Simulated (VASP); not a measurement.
Here is a VASP 6.6.1 calculation.

Contents of run.py:

```python
from ase.calculators.vasp import Vasp
from ase.dft.bandgap import bandgap
from ase.io import read

atoms = read('POSCAR')
calc = Vasp(
    directory='calc',
    xc='pbe',
    pp='PBE',
    setups='recommended',
    prec='Accurate',
    encut=520,
    ediff=1e-06,
    ismear=1,
    sigma=0.2,
    lreal=False,
    lasph=True,
    nelm=60,
    algo='Fast',
    isif=2,
    lwave=False,
    lcharg=True,
    ivdw=3,
    lelf=True,
    lvhar=True,
    kpts=[7, 7, 7],
    gamma=True,
)
atoms.calc = calc

print('energy (eV):', atoms.get_potential_energy())
print('free energy (eV):', atoms.get_potential_energy(force_consistent=True))
print('forces (eV/A):')
print(atoms.get_forces())
print('stress (eV/A^3, Voigt):', atoms.get_stress())
print('Fermi level (eV):', calc.get_fermi_level())
gap, top, bottom = bandgap(calc)
print('band gap (eV):', gap, 'from (spin, k, band)', top, 'to', bottom)
```

POSCAR

```
MgSc
1.0
    3.5551390000     -0.0011930000     -0.0476210000
   -0.0011930000      3.7194500000      0.0541890000
   -0.0476210000      0.0541890000      3.5193580000
Sc Mg
1 1
Direct
    0.5000000000      0.5000000000      0.5000000000
    0.0000000000      0.0000000000      0.0000000000
```

Potentials or basis: VASP PAW PBE potentials, release 64 (Sc_sv, Mg).

Run with:

```console
$ python run.py
```

**Question.** Estimate the dispersion energy per atom.

**Answer.** -0.013 eV.

**Question.** Estimate the pressure.

**Answer.** -0.1 GPa.

**Question.** What does it give for the band gap on the k mesh?

**Answer.** None (metal or under the smearing width).

Stress tensor (GPa, compression positive):
```
 0.07 -0.05  1.34
-0.05 -0.72 -1.74
 1.34 -1.74  0.44
```

Caveat: atom-pairwise D2, TS and ULG terms overbind metals; pairwise dispersion overbinds metals, which lowers pressure and volume.

Run time: the VASP run behind this (2 atoms in its input) needed 91 s of wall time on one MPI rank of Intel Xeon Platinum 8259CL (Skylake/Cascade Lake). The host was shared, so the time is rough.
